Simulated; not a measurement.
Runs of the program on NaMoO2. Symmetry: R-3m, No. 166, trigonal system. Conventional cell: a = 3.234 Å, b = 3.234 Å, c = 15.658 Å, α = 90.00°, β = 90.00°, γ = 120.00°. Mo (site symmetry -3m) is surrounded by 6 O at 2.15 Å. Around Na (site symmetry -3m) lie 6 O at 2.42 Å. O (site symmetry 3m) has 3 Mo at 2.15 Å and 3 Na at 2.42 Å as nearest neighbours. The cell comes from a database or a generator and needn't be the stable form of this composition.

```tsv
level	U	hubbard projectors	double counting	gap on the mesh (eV)	pressure (GPa)	largest force (eV/Å)
r2SCAN+U	Mo d U = 5 eV	ortho-atomic (the default)	fll (the default)	none	-4.3	0.19
r2SCAN+U	Mo d U = 4 eV	ortho-atomic (the default)	fll (the default)	none	-5.4	0.24
r2SCAN+U	Mo d U = 2 eV	ortho-atomic (the default)	fll (the default)	none	-9.7	0.81
r2SCAN+U	Mo d U = 6 eV	ortho-atomic (the default)	fll (the default)	none	(b)	0.18
r2SCAN	-	-	-	none	-10.4	0.71
r2SCAN+U	Mo d U = 1 eV	ortho-atomic (the default)	fll (the default)	none	-10.1	(c)
r2SCAN+U	Mo d U = 8 eV	ortho-atomic (the default)	fll (the default)	none	(a)	0.24
```

Alike in all rows: task band structure; potentials or basis built-in PAW; no spin polarisation; cell as given; k mesh 10 × 10 × 10; cutoff (eV) 500; smearing fermi-dirac 0.05 eV.

Question: Estimate the missing entries.

Answer: (a) -1.8; (b) -3.4; (c) 0.73.

Caveats: an odd number of electrons without spin polarisation forces a metal; a magnetic or distorted state may lie lower; the PAW data sets come from PBE, with cores solved anew for the run's functional, which leaves a small shift of forces and pressure; U without spin polarisation on a metal has little footing (some runs).

A k mesh can miss the band edges, and the runs leave out spin-orbit coupling on Mo.

A gap of «none» marks a metal or a gap under the smearing width.

Wall times with 4 atoms in the input: r2SCAN band structure, 17 s; r2SCAN+U band structure (6 runs), 20 to 22 s each. They ran on 2 threads of AMD EPYC 7R43 (Zen 3). Launch command: `dft run input.yaml --threads 2 --pin off --max-ram 5632MiB --backend cpu --events-out ev --progress --plain --runs-dir out`. The times give a sense of scale, and aren't a controlled comparison. The hosts were shared with other jobs. The program was a development build.
